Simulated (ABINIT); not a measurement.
# HfS2 (P-3m1) in ABINIT: further runs

Aim: see how the results for HfS2 move with the level of theory and the settings. Levels: r2SCAN, TB-mBJ. Tasks: band structure.

Everything below comes from runs of ABINIT 10.8.3 (patched build). Logs are shortened: lines on timing, memory, paths and dates and some standing lists are left out, and cuts for length are marked. The log counts tension as positive stress, the text compression.

**Experimental background.**

“Stress-Tuned Optical Transitions in Layered 1T-MX2 (M=Hf, Zr, Sn; X=S, Se) Crystals”, 2022, pmc:9565717 quotes, for a bulk crystal of HfS2: band gap 1.96 eV (indirect).

From “Stress-Tuned Optical Transitions in Layered 1T-MX2 (M= Hf, Zr, Sn; X= S, Se) Crystals”, 2022, arxiv:2210.12074, for a bulk crystal of HfS2: band gap 1.96 eV (indirect).

The runs below are set against these values where they give the same quantity.

**1. The crystal as given**

The structure is trigonal, space group P-3m1 (No. 164). The conventional cell has a = 3.640 Å, b = 3.640 Å, c = 6.056 Å, α = 90.00°, β = 90.00°, γ = 120.00°. Around Hf (site symmetry -3m) lie 6 S at 2.54 Å. S (site symmetry 3m) has 3 Hf at 2.54 Å as nearest neighbours.

The cell is a database's computed one.

**2. Band structure, r2SCAN**

File run.abi:

```
# Datasets: ground state, then fixed potential
ndtset 2

# Pseudopotentials
pp_dirpath "./"
pseudos "Hf.GGA_PBE-JTH.xml, S.GGA_PBE-JTH.xml"

# Structure
acell 3*1.0 Angstrom
rprim
     3.6396641800     0.0000000000     0.0000000000
    -1.8198320900     3.1520416411     0.0000000000
     0.0000000000     0.0000000000     6.0555624700
ntypat 2
znucl 72 16
natom 3
typat 1 2 2
xred
     0.0000000000     0.0000000000     0.0000000000
     0.3333333333     0.6666666667     0.2360479500
     0.6666666667     0.3333333333     0.7639520500

# Plane-wave basis
ecut 24.0
pawecutdg 46.0

# Exchange and correlation
ixc -497498
usekden 1
pawxcdev 0

# Bands and occupations
occopt 3
tsmear 0.05 eV

# SCF cycle
nstep 100

# Output
iomode 3
prtwf 0
prteig 0
prtebands 0
enunit 1
prtden1 1
prtkden1 1

# Dataset 1
kptopt1 1
ngkpt1 8 8 5
nshiftk1 1
shiftk1 0.0 0.0 0.0
nband1 16
tolvrs1 1.0e-7

# Dataset 2: bands along G-M-K-G-A-L-H-A
iscf2 -2
getden2 1
getkden2 1
nband2 22
nbdbuf2 4
tolwfr2 1.0e-11
kptopt2 -7
ndivsm2 6
prteig2 1
prtvol2 -3
kptbounds2
     0.0000000000     0.0000000000     0.0000000000
     0.5000000000     0.0000000000     0.0000000000
     0.3333333333     0.3333333333     0.0000000000
     0.0000000000     0.0000000000     0.0000000000
     0.0000000000     0.0000000000     0.5000000000
     0.5000000000     0.0000000000     0.5000000000
     0.3333333333     0.3333333333     0.5000000000
     0.0000000000     0.0000000000     0.5000000000
```

Potentials or basis: JTH PAW PBE v2.0.

On the command line:

```bash
$ abinit run.abi > log 2>&1
```

run.abo:

```text
.Version 10.8.3 of ABINIT
 DATASET    1 : space group P-3 m 1 (#164); Bravais hP (primitive hexag.)
================================================================================
 Values of the parameters that define the memory need for DATASET  1.
     intxc =       0    ionmov =       0      iscf =      17    lmnmax =      18
     lnmax =       6     mgfft =      54  mpssoang =       3    mqgrid =    3494
     natom =       3  nloc_mem =       2    nspden =       1   nspinor =       1
    nsppol =       1      nsym =      12    n1xccc =       1    ntypat =       2
    occopt =       3   xclevel =       2
       mpw =        2660          nfft =       55296          nkpt =          40
 PAW method is used; the additional fine FFT grid is defined by:
   mgfftf=        72    nfftf =    145800
================================================================================
================================================================================

 DATASET    2 : space group P-3 m 1 (#164); Bravais hP (primitive hexag.)
================================================================================
 Values of the parameters that define the memory need for DATASET  2.
     intxc =       0    ionmov =       0      iscf =      -2    lmnmax =      18
     lnmax =       6     mgfft =      54  mpssoang =       3    mqgrid =    3494
     natom =       3  nloc_mem =       2    nspden =       1   nspinor =       1
    nsppol =       1      nsym =      12    n1xccc =       1    ntypat =       2
    occopt =       3   xclevel =       2
       mpw =        2663          nfft =       55296          nkpt =          71
 PAW method is used; the additional fine FFT grid is defined by:
   mgfftf=        72    nfftf =    145800
================================================================================
================================================================================

--------------------------------------------------------------------------------
------------- Echo of variables that govern the present computation ------------
--------------------------------------------------------------------------------
 -outvars: echo values of preprocessed input variables --------
            acell      1.8897261259E+00  1.8897261259E+00  1.8897261259E+00 Bohr
              amu      1.78490000E+02  3.20660000E+01
             ecut      2.40000000E+01 Hartree
           enunit           1
           getden1          0
           getden2          1
          getkden1          0
          getkden2          1
             iscf1         17
             iscf2         -2
              ixc     -497498
           jdtset        1    2
[... 915 lines left out ...]

 ----iterations are completed or convergence reached----

 Mean square residual over all n,k,spin=   57.019E-13; max=  99.988E-13
 reduced coordinates (array xred) for    3 atoms
       0.000000000000      0.000000000000      0.000000000000
       0.333333333333      0.666666666667      0.236047950000
       0.666666666667      0.333333333333      0.763952050000

 cartesian coordinates (angstrom) at end:
    1      0.00000000000000     0.00000000000000     0.00000000000000
    2     -0.00000000000000     2.10136109406667     1.42940310714044
    3      1.81983209000000     1.05068054703333     4.62615936285956
 length scales=  1.889726125908  1.889726125908  1.889726125908 bohr
              =  1.000000000000  1.000000000000  1.000000000000 angstroms
 Eigenvalues (   eV  ) for nkpt=  71  k points:
 kpt#   1, nband= 22, wtk=  1.00000, kpt=  0.0000  0.0000  0.0000 (reduced coord)
 -62.94008  -30.87284  -30.76138  -30.76138  -12.63567  -10.93994   -3.70240   -1.94695
  -1.94695    0.84221    0.84526    0.84526    3.27218    3.27218    4.01457    6.83379
   6.83379    7.19433    7.40395   11.10012   11.10012   13.39062
 kpt#   2, nband= 22, wtk=  1.00000, kpt=  0.0417  0.0000  0.0000 (reduced coord)
 -62.93996  -30.87214  -30.76475  -30.76213  -12.61474  -10.94356   -3.67732   -1.97521
  -1.93590    0.70524    0.79116    0.85858    3.29439    3.33933    4.04016    6.69383
   6.82322    7.28292    7.62478   11.06372   11.17458   13.30026
 kpt#   3, nband= 22, wtk=  1.00000, kpt=  0.0833  0.0000  0.0000 (reduced coord)
 -62.93964  -30.87015  -30.77463  -30.76431  -12.55288  -10.95415   -3.60301   -2.05096
  -1.90400    0.33957    0.64853    0.89254    3.31521    3.51930    4.12486    6.50084
   6.79935    7.53678    8.05842   10.97457   11.39008   12.99176
 kpt#   4, nband= 22, wtk=  1.00000, kpt=  0.1250  0.0000  0.0000 (reduced coord)
 -62.93912  -30.86702  -30.79026  -30.76779  -12.45284  -10.97090   -3.48259   -2.15268
  -1.85495   -0.15359    0.45752    0.90746    3.28272    3.76693    4.26620    6.38909
   6.78175    7.91898    8.56000   10.88371   11.72546   12.46644
 kpt#   5, nband= 22, wtk=  1.00000, kpt=  0.1667  0.0000  0.0000 (reduced coord)
[... 253 lines left out ...]
  -1.83402   -0.20228   -0.15757    0.28667    3.45251    3.56851    4.78062    6.39968
   6.90085    8.80516    9.48561   10.72912   10.88366   12.17862
 kpt#  69, nband= 22, wtk=  1.00000, kpt=  0.0513  0.0513  0.5000 (reduced coord)
 -62.93955  -30.86990  -30.77625  -30.76481  -12.37835  -11.22302   -2.67083   -2.21553
  -1.87577   -0.40106    0.24590    0.52974    3.34453    3.45283    4.53489    6.66609
   7.04054    8.31685    9.27448   10.84251   10.94227   11.64067
 kpt#  70, nband= 22, wtk=  1.00000, kpt=  0.0256  0.0256  0.5000 (reduced coord)
 -62.93997  -30.87217  -30.76522  -30.76225  -12.44766  -11.22098   -2.73304   -2.01240
  -1.90807   -0.62831    0.60839    0.69558    3.26886    3.31300    4.37039    6.97119
   7.12355    7.92431    9.13454   10.75682   11.13440   11.30732
 kpt#  71, nband= 22, wtk=  1.00000, kpt=  0.0000  0.0000  0.5000 (reduced coord)
 -62.94009  -30.87292  -30.76140  -30.76140  -12.47118  -11.22026   -2.75472   -1.91992
  -1.91992   -0.73046    0.75466    0.75466    3.24201    3.24201    4.31506    7.15031
   7.15031    7.72748    9.08728   10.69609   11.21317   11.21317

== END DATASET(S) ==============================================================
================================================================================

 -outvars: echo values of variables after computation  --------
            acell      1.8897261259E+00  1.8897261259E+00  1.8897261259E+00 Bohr
           etotal1    -2.5648067396E+01
            fcart1    -2.0879383997E-28 -2.0493020552E-27 -0.0000000000E+00
                      -8.3517535990E-28  2.6520379537E-27  1.0919127432E-04
                       1.0439691999E-27 -6.0273589858E-28 -1.0919127432E-04
            rprim      3.6396641800E+00  0.0000000000E+00  0.0000000000E+00
                      -1.8198320900E+00  3.1520416411E+00  0.0000000000E+00
                       0.0000000000E+00  0.0000000000E+00  6.0555624700E+00
           strten1    -1.8320368064E-05 -1.8320367897E-05 -1.8823827712E-05
                       0.0000000000E+00  0.0000000000E+00  0.0000000000E+00
           xangst      0.0000000000E+00  0.0000000000E+00  0.0000000000E+00
                      -4.5901713174E-16  2.1013610941E+00  1.4294031071E+00
                       1.8198320900E+00  1.0506805470E+00  4.6261593629E+00
             xred      0.0000000000E+00  0.0000000000E+00  0.0000000000E+00
                       3.3333333333E-01  6.6666666667E-01  2.3604795000E-01
                       6.6666666667E-01  3.3333333333E-01  7.6395205000E-01
 Calculation completed.
```

It took 6.7 min on 1 thread of Arm Neoverse V2, shared host; peak memory 0.22 GiB.

What came out:

```
Free energy                                           : -697.9195 eV
Pressure                                              : 0.5 GPa
Largest force                                         : 0.006 eV/Å
Band gap on the k mesh                                : 1.54 eV, indirect (least direct gap 2.28 eV)
Band gap along the path                               : 1.52 eV, indirect (least direct gap 2.34 eV)
Valence electrons inside the program's atomic spheres : Hf 9.37; S 3.61
```

Forces on the atoms (eV/Å):
```
Hf   0.000  0.000  0.000
S    0.000  0.000  0.006
S    0.000  0.000 -0.006
```

Levels at the corners of the path, in eV from the valence-band top:
```csv
point,band 8,band 9,band 10,band 11,band 12,band 13,band 14,band 15,band 16,band 17
Γ,-2.85,-2.85,-0.07,-0.06,-0.06,2.36,2.36,3.11,5.93,5.93
M,-2.93,-2.53,-2.40,-1.80,-1.31,1.67,4.46,4.51,6.82,6.82
K,-3.52,-3.52,-2.07,-2.07,-1.68,3.00,4.13,4.13,6.08,6.08
Γ,-2.85,-2.85,-0.07,-0.06,-0.06,2.36,2.36,3.11,5.93,5.93
A,-2.83,-2.83,-1.64,-0.15,-0.15,2.33,2.33,3.41,6.24,6.24
L,-3.40,-2.64,-2.31,-1.13,-0.93,1.52,4.44,4.55,6.36,6.39
H,-3.67,-3.67,-2.09,-1.81,-1.81,3.17,3.85,3.85,6.56,6.56
A,-2.83,-2.83,-1.64,-0.15,-0.15,2.33,2.33,3.41,6.24,6.24
```

Caveat: totals of a meta-GGA on PAW files have another zero than those of a GGA; the PAW data sets were made with another functional, which shifts forces and pressure a little; spin-orbit coupling is left out, which moves the levels of the heavy elements.

**3. Band structure, TB-mBJ**

Edit run.abi of step 2 so:

```diff
@@ -5,3 +5,3 @@
 pp_dirpath "./"
-pseudos "Hf.GGA_PBE-JTH.xml, S.GGA_PBE-JTH.xml"
+pseudos "Hf.LDA_PW-JTH.xml, S.LDA_PW-JTH.xml"
 
@@ -27,3 +27,3 @@
 # Exchange and correlation
-ixc -497498
+ixc -208012
 usekden 1
@@ -37,2 +37,5 @@
 nstep 100
+diemix 0.3
+optforces 0
+optstress 0
 
@@ -46,2 +49,5 @@
 prtkden1 1
+prtvha1 1
+prtvclmb1 1
+prtpot1 1
 
@@ -49,3 +55,3 @@
 kptopt1 1
-ngkpt1 8 8 5
+ngkpt1 7 7 4
 nshiftk1 1
```

Potentials or basis: JTH PAW LDA v2.0.

On the command line:

```bash
$ abinit run.abi > log 2>&1
```

It took 10 min on 1 thread of Arm Neoverse V2, shared host; peak memory 0.21 GiB.

It converged, with:

| Property | Result |
| --- | --- |
| Band gap on the k mesh | 2.02 eV, indirect (least direct gap 2.69 eV) |
| Band gap along the path | 1.97 eV, indirect (least direct gap 2.73 eV) |
| Valence electrons inside the program's atomic spheres | Hf 9.27; S 3.67 |

Levels at the corners of the path, in eV from the valence-band top:
| point | band 10 | band 11 | band 12 | band 13 | band 14 | band 15 |
| --- | --- | --- | --- | --- | --- | --- |
| Γ | -0.13 | -0.13 | -0.05 | 2.77 | 2.77 | 3.56 |
| M | -2.13 | -1.56 | -1.25 | 2.08 | 4.89 | 4.92 |
| K | -1.86 | -1.86 | -1.58 | 3.50 | 4.45 | 4.45 |
| Γ | -0.13 | -0.13 | -0.05 | 2.77 | 2.77 | 3.56 |
| A | -1.31 | -0.21 | -0.21 | 2.75 | 2.75 | 3.82 |
| L | -2.09 | -1.11 | -0.86 | 1.97 | 4.86 | 4.97 |
| H | -1.88 | -1.67 | -1.67 | 3.65 | 4.25 | 4.25 |
| A | -1.31 | -0.21 | -0.21 | 2.75 | 2.75 | 3.82 |

Caveat: the constant c of TB-mBJ comes from the pseudo density here, which moves gaps by up to 0.3 eV between sets of potentials; the PAW data sets were made with another functional, which shifts forces and pressure a little; spin-orbit coupling is left out, which moves the levels of the heavy elements.

**4. Band structure, TB-mBJ**

Edit run.abi of step 3 so:

```diff
@@ -23,3 +23,3 @@
 # Plane-wave basis
-ecut 24.0
+ecut 653.073270 eV
 pawecutdg 46.0
@@ -46,3 +46,2 @@
 prtebands 0
-enunit 1
 prtden1 1
```

On the command line:

```bash
$ abinit run.abi > log 2>&1
```

Wall time 9.1 min (1 thread of Arm Neoverse V2, shared host); peak memory 0.21 GiB.

It converged, with:

```
Band gap on the k mesh                                : 2.02 eV, indirect (least direct gap 2.69 eV)
Band gap along the path                               : 1.97 eV, indirect (least direct gap 2.73 eV)
Valence electrons inside the program's atomic spheres : Hf 9.27; S 3.67
```

Levels at the corners of the path, in eV from the valence-band top:
```csv
point,band 8,band 9,band 10,band 11,band 12,band 13,band 14,band 15,band 16,band 17
Γ,-2.75,-2.75,-0.13,-0.13,-0.05,2.77,2.77,3.56,5.91,5.91
M,-2.69,-2.45,-2.13,-1.56,-1.25,2.08,4.89,4.92,6.83,7.17
K,-3.23,-3.23,-1.86,-1.86,-1.58,3.50,4.45,4.45,6.27,6.27
Γ,-2.75,-2.75,-0.13,-0.13,-0.05,2.77,2.77,3.56,5.91,5.91
A,-2.72,-2.72,-1.31,-0.21,-0.21,2.75,2.75,3.82,6.19,6.19
L,-3.06,-2.53,-2.09,-1.11,-0.86,1.97,4.86,4.97,6.49,6.86
H,-3.33,-3.33,-1.88,-1.67,-1.67,3.65,4.25,4.25,6.62,6.62
A,-2.72,-2.72,-1.31,-0.21,-0.21,2.75,2.75,3.82,6.19,6.19
```

Caveat: the constant c of TB-mBJ comes from the pseudo density here, which moves gaps by up to 0.3 eV between sets of potentials; the PAW data sets were made with another functional, which shifts forces and pressure a little; spin-orbit coupling is left out, which moves the levels of the heavy elements.

**5. Comparison with measurements**

Step 2. Against the measured gap of HfS2, 1.96 eV (indirect; quoted in “Stress-Tuned Optical Transitions in Layered 1T-MX2 (M=Hf, Zr, Sn; X=S, Se) Crystals”, 2022, pmc:9565717), the calculated 1.52 eV is off by -0.44 eV. Spin-orbit coupling on Hf is left out. The value is that of r2SCAN, without temperature or zero-point motion. The cell is a database's relaxed one, not the measured one, which moves gaps too.

Step 3. A measured gap of HfS2 is 1.96 eV (indirect; quoted in “Stress-Tuned Optical Transitions in Layered 1T-MX2 (M= Hf, Zr, Sn; X= S, Se) Crystals”, 2022, arxiv:2210.12074); the calculated 1.97 eV misses it by +0.01 eV. Spin-orbit coupling on Hf is left out. The value is that of TB-mBJ, without temperature or zero-point motion. The cell is a database's relaxed one, not the measured one, which moves gaps too.

Step 4. Measured gap of HfS2: 1.96 eV (indirect; quoted in “Stress-Tuned Optical Transitions in Layered 1T-MX2 (M= Hf, Zr, Sn; X= S, Se) Crystals”, 2022, arxiv:2210.12074). This calculation gives 1.97 eV (+0.01 eV). Spin-orbit coupling on Hf is left out. The value is that of TB-mBJ, without temperature or zero-point motion. The cell is a database's relaxed one, not the measured one, which moves gaps too.
